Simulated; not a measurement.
Tl2CrO4: field gradients at two levels of theory

Cell: a structure deposited in the COD, ions relaxed with PBE at fixed cell.

Space group Pnma (No. 62); a = 7.9080, b = 5.9130, c = 10.7300 Å.

| site | Wyckoff | site symmetry | x | y | z |
| --- | --- | --- | --- | --- | --- |
| Cr | 4c | .m. | 0.2245 | 0.2500 | 0.4240 |
| Tl5 | 4c | .m. | 0.6764 | 0.2500 | 0.4195 |
| Tl9 | 4c | .m. | 0.9882 | 0.2500 | 0.7063 |
| O13 | 4c | .m. | 0.0163 | 0.2500 | 0.4115 |
| O17 | 4c | .m. | 0.2780 | 0.2500 | 0.5742 |
| O21 | 8d | 1 | 0.3025 | 0.0185 | 0.3584 |

One atom of each set is listed.

First run. Level of theory: DFT, PBE, plane waves and PAW, scalar-relativistic, 420 eV cutoff, Γ-centred 3×4×2 k-points, Fermi–Dirac smearing 0.02 eV.

```
site  V_zz (10²¹ V/m²)     η
  Cr              0.99  0.16
 Tl5             -1.99  0.37
 Tl9             -9.83  0.48
 O13              2.93  0.26
 O17              2.36  0.25
 O21              2.33  0.43
```

Second run. The same atoms and settings, except that the functional is r2SCAN and the cutoff is 500 eV.

(1) What does the second run give?

Results:

(1) 

```json
{"site": "Cr", "V_zz": "0.99", "η": "0.20", "change of V_zz": "0.00"}
{"site": "Tl5", "V_zz": "-2.01", "η": "0.42", "change of V_zz": "-0.02"}
{"site": "Tl9", "V_zz": "-9.45", "η": "0.47", "change of V_zz": "+0.38"}
{"site": "O13", "V_zz": "3.30", "η": "0.24", "change of V_zz": "+0.37"}
{"site": "O17", "V_zz": "2.80", "η": "0.19", "change of V_zz": "+0.44"}
{"site": "O21", "V_zz": "2.79", "η": "0.37", "change of V_zz": "+0.46"}
```

The largest change of V_zz is on O21, from 2.33 to 2.79. In per cent, |V_zz| changes by 0 on Cr, -4 to +1 on Tl, +13 to +20 on O (all sites that start above 0.5).

Spin–orbit coupling is left out, which by the program's warning shifts gradients at and beside Tl by some per cent, and by up to a factor of two. The database positions were far from equilibrium, so the relaxed structure may not be the compound's real one.
For the second run: The largest force is 0.5 eV/Å, so the atoms aren't at the calculated equilibrium and relaxing them would move these values.

Time and hardware: of two timed runs behind this (inputs of 28 atoms), the shorter took 3 min of wall time and the longer 7.4 min, on one thread of Arm Neoverse V2. Launch command: `dft run input.yaml --threads 1 --pin off --max-ram 3072MiB --backend cpu --events-out ev --progress --plain --runs-dir out`. The hosts were shared with other jobs. The program was a development build.
